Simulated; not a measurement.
## CdAu: convergence with n extra bands

CdAu:

```
Au Cd
1.0
     3.32000    0.00000    0.00000
     0.00000    3.32000    0.00000
     0.00000    0.00000    3.32000
Au Cd
1 1
Direct
  0.01540 0.99654 0.00079
  0.51629 0.51501 0.49957
```

The cell isn't the ideal one: atoms moved at random, drawn with an rms of 0.05 Å.

```yaml
Program: an electronic-structure code
Task: convergence study
Functional: r2SCAN
Potentials_or_basis: built-in PAW earlier set
Cutoff: 930 eV
Density_cutoff: 3720 eV
k_mesh: 6 × 6 × 6
Occupations: fermi-dirac, width 0.05 eV
Spin: no spin polarisation
```

These are the settings of the first run; the series varies n extra bands, with any setting tied to it.

Hardware: 2 threads of Arm Neoverse V1, with other jobs on the host.

```
n extra bands  energy less the tightest run, at zero smearing (meV/atom)  SCF cycles  CPU time (s)  peak memory (GiB)
            1                                                       0.00           9            73                0.6
            2                                                       0.00           9            65                0.6
            4                                                       0.00           9            71               0.62
            8                                                       0.00           9            80               0.66
           16                                                       0.00           9            94               0.73
           32                                                       0.00           9           120               0.87
```

Against the tightest run, the energy stays within 1 meV/atom from 1 on. The tightest run that finished is the yardstick and may itself not be fully converged.

 Spin-orbit coupling is left out, which matters for the levels of Au.
